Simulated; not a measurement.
**HfRu, settings compared**

Launch command:

```bash
dft run input.yaml --threads 1 --pin off --max-ram 2560MiB --backend cpu --events-out ev --progress --plain --runs-dir out
```

input.yaml:

```yaml
crystal:
  lattice:
    - [3.282332, 0.0, 0.0]
    - [0.0, 3.282332, 0.0]
    - [0.0, 0.0, 3.282332]
  atoms:
    - { symbol: Ru, position: [0.5, 0.5, 0.5] }
    - { symbol: Hf, position: [0.0, 0.0, 0.0] }
  symmetry: { tolerance: 0.0003 }
kpoints:
  mp_grid: { grid: [6, 6, 6], shift: [0, 0, 0] }
magnetization:
  spin_polarized: false
scf:
  occupations: { method: cold, width: 0.2874 }
hamiltonian:
  pseudopotentials: { kind: paw }
  xc: r2scan
  hubbard:
    projectors: all-electron-ortho-atomic
    sites: [{ species: Ru, l: d, u_eff: 1.7 }]
basis:
  ecutwfc: 500
output:
  forces: true
  stress: true
  eigenvalues: true
  write_density: true
  write_potential: true
  elf: true
  volumetric_format: npy
```

Origin of the cell: a database entry, scaled a little.

Output of this run (shortened):

```
Ru: projections on atomic orbitals take those of the free atom [Ar 3d10] 4s2 4p6 4d7 5s1, of charge +0.00 (hamiltonian.pseudopotentials.projection_atoms); the dataset's partial waves leave at […]
Hf: projections on atomic orbitals take those of the free atom [Kr 4d10] 4f14 5s2 5p6 5d2 6s2, of charge +0.00 (hamiltonian.pseudopotentials.projection_atoms); the dataset's partial waves lea […]
Pseudopotentials: kind: paw
Pseudopotential: Ru, paw, valence charge 16, recommended cutoff 500 eV (meta_gga), Ru.paw
Pseudopotential: Hf, paw, valence charge 26, recommended cutoff 500 eV (meta_gga), Hf.paw
Functional definition: r2SCAN
  exchange = r2scan_x(k0 = k0, k1 = k1, a1 = a1)
  correlation = r2scan_c
Crystal: 2 atoms, lattice volume = 35.363 Å³
Basis set: ecut = 500 eV, 895 PW (Γ), exchange–correlation on 96×96×96 points (64 copies of the dense FFT grid, shifted against one another)
Bands: 26, of which v1, the nominal top of the filled ones, is band 21 counted from 1 (20 counted from 0)
[… 9 lines left out …]
Initial density: superposition of atomic densities (chi_scale 0.1, normalization cell, long waves kept (reshape's long-wave potential 0.00 eV rms))
Functional: x = r2scan, c = r2scan; τ floored in thin density (d = 2e-4 eV/Å³)
SCF iter   1: F=—  HF=-21629.574149 eV  Δρ=2.78e-1  dr2=4.85e1  dr2_τ=2.28e0
SCF iter   2: F=—  HF=-21623.547336 eV  S|Δr|=    0.00e0  Δρ=7.33e-2  dr2=2.88e0  dr2_τ=2.87e0  defer=10
SCF iter   3: F=—  HF=-21623.698628 eV  S|Δr|=    0.00e0  Δρ=3.12e-2  dr2=1.56e-1  dr2_τ=1.17e-2  defer=8
SCF iter   4: F=—  HF=-21623.878765 eV  S|Δr|=    0.00e0  Δρ=1.73e-2  dr2=9.29e-2  dr2_τ=7.20e-3  defer=7
SCF iter   5: F=—  HF=-21623.904981 eV  S|Δr|=    0.00e0  Δρ=5.43e-3  dr2=7.91e-3  dr2_τ=7.87e-4  defer=7
SCF iter   6: F=—  HF=-21623.905935 eV  S|Δr|=    0.00e0  Δρ=1.08e-3  dr2=3.69e-4  dr2_τ=2.03e-5  defer=6
SCF iter   7: F=—  HF=-21623.905925 eV  S|Δr|=    0.00e0  Δρ=5.15e-4  dr2=1.40e-4  dr2_τ=1.70e-5  defer=6
SCF iter   8: F=—  HF=-21623.905913 eV  S|Δr|=    0.00e0  Δρ=1.57e-4  dr2=7.58e-6  dr2_τ=6.49e-7  defer=6
SCF iter   9: F=—  HF=-21623.905920 eV  S|Δr|=    0.00e0  Δρ=2.29e-5  dr2=6.17e-8  dr2_τ=5.80e-9
SCF iter  10: F=-21623.905920 eV  HF=-21623.905920 eV  S|Δr|=    0.00e0  Δρ=4.08e-6  dr2=5.17e-9  dr2_τ=6.58e-10
SCF 1 converged in 10 iterations: F = -21623.905920 eV  dr2 = 5.17e-9
SCF converged after 10 iterations
Stability not checked: this state was not tested for a lower state beside it, because cold or Methfessel-Paxton smearing, or corrected tetrahedra, fill the levels in a way that the test cannot read (fill_not_monotonic; […]
Free energy (F): -21623.905920 eV
Harris-Foulkes:  -21623.905920 eV  (|F-HF|=1.14e-9)
Internal energy: -21623.893397 eV  (E = F + TS)
E sigma→0 (E₀):  -21623.901745 eV
Entropy (-TS):   -0.012523 eV (-6.261 meV/atom)
Fermi energy:    21.668277 eV
--- Per-component energies (eV) ---
  E_band       = -39.333214
  E_kinetic    = 937.091791
  E_local      = -6256.480925  (includes V_loc(G=0)·N_el)
  E_nonlocal   = -904.307765
  E_hartree    = 2761.882753
  E_xc         = -467.555759
  E_vxc        = -559.965535  (∫ρ·V_xc dr)
  E_hubbard    = 1.474703  (on-site DFT+U / exact-exchange correction)
  E_vhub       = -3.369663  (the Hubbard potential's part of the band-sum identity)
  E_paw        = -10432.047979  (= ΣΔE_a)
  E_vpaw       = 1190.714465  (= ΣTr[D̂ρ^β])
  E_aug_tail   = 0.000094  (compensation charges beyond the density's cutoff)
  E_vtau       = 33.217783  (kinetic-family band-sum trace: ∫τ·v_τ [+ j·A + Jᵃ·Aᵃ] dr)
  E_ewald      = -7263.960876
  E_core_change = 0.010566  (= ΣΔE_core)
  E_smearing   = -0.012523  (= −TS)
  Σ components = -21623.905920   (vs F -21623.905920, Δ=0.00e0)
--- Forces (eV/Å), atoms counted from 1 ---
  atom   1  Ru     0.000000    -0.000000    -0.000000
  atom   2  Hf    -0.000000     0.000000     0.000000
  max |Σ_I F_I| component: 0.0 eV/Å
--- Stress (GPa, compression-positive) ---
       -7.761786       0.000000       0.000000
        0.000000      -7.761786       0.000000
        0.000000       0.000000      -7.761786
  P = ⅓ Tr σ = -7.7618 GPa (-77.618 kbar)
Occupation matrices written to <dir>
```

The same input was run again with these changes:

1. `kpoints.mp_grid.grid` [6, 6, 6] → [8, 8, 8]
2. `scf.convergence.dr2_threshold` default → 1.0e-06; `scf.mixing.preconditioner` default → ldos
3. `basis.ecutrho_ratio` default → 8; `scf.convergence.dr2_threshold` default → 1.0e-06; `kpoints.mp_grid.grid` [6, 6, 6] → [5, 5, 5]
4. `scf.initial_density.chi_scale` default → 0.3; `hamiltonian.xc` r2scan → revpbe

```tsv
run	end	SCF iterations	P (GPa)	max force component (eV/Å)	moment (μB)	ΔE(σ→0) (meV/atom)
base	converged	10	-7.76	0.000	–	0
1	converged	10	-8.49	0.000	–	-15.78
2	converged	10	-7.76	0.000	–	0.00
3	converged	9	-8.58	0.000	–	-43.78
4	converged	12	-2.23	0.000	–	–
```

Energies are compared only where functional, datasets, charge and starting cell are the same.

Not properties of the system: run 3 (too coarse or loose: `kpoints.mp_grid.grid` = [5, 5, 5]).

Caveats of the base run: no moments, though an odd count or open d shells may carry them; no spin-orbit coupling, though heavy elements are present; the k mesh is coarse if the cell is a metal; wide smearing.

Run 2: the SCF threshold is loose for forces.
Run 3: the SCF threshold is loose for forces.
Run 4: forces of this functional can be a tenth off on datasets made under PBE.

The base run took 3.1 s of wall time on 1 CPU thread(s) of a shared host, from the program's own first density.
